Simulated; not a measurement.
Write the native input for the program that does the following.

| Property | Result |
| --- | --- |
| Task | band structure |
| Functional | HSE06 |
| Potentials or basis | built-in PAW |
| Cutoff | 420 eV (not typed: the program's choice for these potentials) |
| k mesh | 6 × 6 × 6 |
| Occupations | fermi-dirac, width 0.05 eV |
| Spin | no spin polarisation |
| Path | [["G", "L", "B1"], ["B", "Z", "G", "X"], ["Q", "F", "P1", "Z"], ["L", "P"]] |
| Points for each segment of the path | 4 |

BiO:

```
Bi O
1.0
     1.99990    1.15464    3.12233
    -1.99990    1.15464    3.12233
     0.00000   -2.30928    3.12233
Bi O
1 1
Direct
  0.00727 0.00727 0.00727
  0.26773 0.26773 0.26773
```

The cell comes from a database or a generator and needn't be the stable form of this composition.

These files were run (other wordings do the same):

input

```
crystal:
  lattice:
    - [1.9998985427, 1.154641962, 3.1223286876]
    - [-1.9998985427, 1.154641962, 3.1223286876]
    - [0.0, -2.309283924, 3.1223286876]
  atoms:
    - { symbol: Bi, position: [0.007272, 0.007272, 0.007272] }
    - { symbol: O, position: [0.267728, 0.267728, 0.267728] }
hamiltonian:
  xc: hse06
  pseudopotentials: { kind: paw }
kpoints:
  mp_grid: { grid: [6, 6, 6] }
  band_path:
    path:
      - [[0.0, 0.0, 0.0], [0.5, 0.0, 0.0], [0.5, 0.2578354534, -0.2578354534]]
      - [[0.7421645466, 0.5, 0.2578354534], [0.5, 0.5, 0.5], [0.0, 0.0, 0.0], [0.3789177267, 0.0, -0.3789177267]]
      - [[0.6210822733, 0.3789177267, 0.0], [0.5, 0.5, 0.0], [0.6210822733, 0.6210822733, 0.2578354534], [0.5, 0.5, 0.5]]
      - [[0.5, 0.0, 0.0], [0.7421645466, 0.3789177267, 0.3789177267]]
    npoints: 4
scf:
  occupations: { method: fermi_dirac, width: 0.05 }
  n_extra_bands: 6
output:
  forces: true
  stress: true
  eigenvalues: true
  fatbands: false
```

It gave:

The pressure is -2.7 GPa. The largest force is 0.047 eV/Å and the band gap on the k mesh is none (metal or under the smearing width).

Caveat: spin-orbit coupling is left out, which moves the levels of the heavy elements; an odd number of electrons without spin polarisation forces a metal; a magnetic or distorted state may lie lower; the PAW data sets come from PBE, with cores solved anew for the run's functional, which leaves a small shift of forces and pressure; the thresholds are loose for stress.

Wall time 84 s on 1 × NVIDIA H100 80GB HBM3 with 2 threads of AMD EPYC 7R13 Processor (Zen 3), on a shared host, peak memory 2.3 GiB.
